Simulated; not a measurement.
A plane-wave DFT run (scalar-relativistic PAW potentials unless the input names others): input and command.

```yaml
crystal:
  lattice:
    - [3.2297150268, 0.0, 0.0]
    - [-1.6148575134, 2.7970152601, 0.0]
    - [0.0, 0.0, 5.7935423268]
  atoms:
    - { symbol: Mo, position: [0.0, 0.0, 0.5] }
    - { symbol: S, position: [0.3333333333, 0.6666666667, 0.2410625189] }
    - { symbol: S, position: [0.6666666667, 0.3333333333, 0.7589374811] }
basis:
  ecutwfc: 420
kpoints:
  mp_grid: { grid: [18, 18, 10] }
hamiltonian:
  xc: pbesol
scf:
  occupations: { method: fermi_dirac, width: 0.3 }
  n_extra_bands: 0
  max_iter: 80
output:
  forces: true
  eigenvalues: true
  stress: true
```

```bash
dft run input.yaml --threads 1 --pin off --max-ram 2560MiB --backend cpu --events-out ev --progress --plain --runs-dir out
```

Question: What is wrong with this input?

Answer: The program refuses it, because of too few bands (scf.n_extra_bands: not typed → 0). Also changed, but not at fault: scf.occupations: {"method": "gaussian", "width": 0.15} → {"method": "fermi_dirac", "width": 0.3}. With the sound run's settings it is accepted.

Abridged log:
```
Error: inconsistent input (scf.n_extra_bands, scf.occupations.method): n_bands = 13 leaves no empty band above the 13 bands per channel that the deck's 26 electrons occupy, and the occupations search for the Fermi level (a smearing at a finite width, or tetrahedra): a level found among occupied bands alone can fill a metal as an insulator; raise scf.n_extra_bands until at least 14 bands are solved (omitted, it auto-derives to 18) (see scf.n_extra_bands in the input reference)
```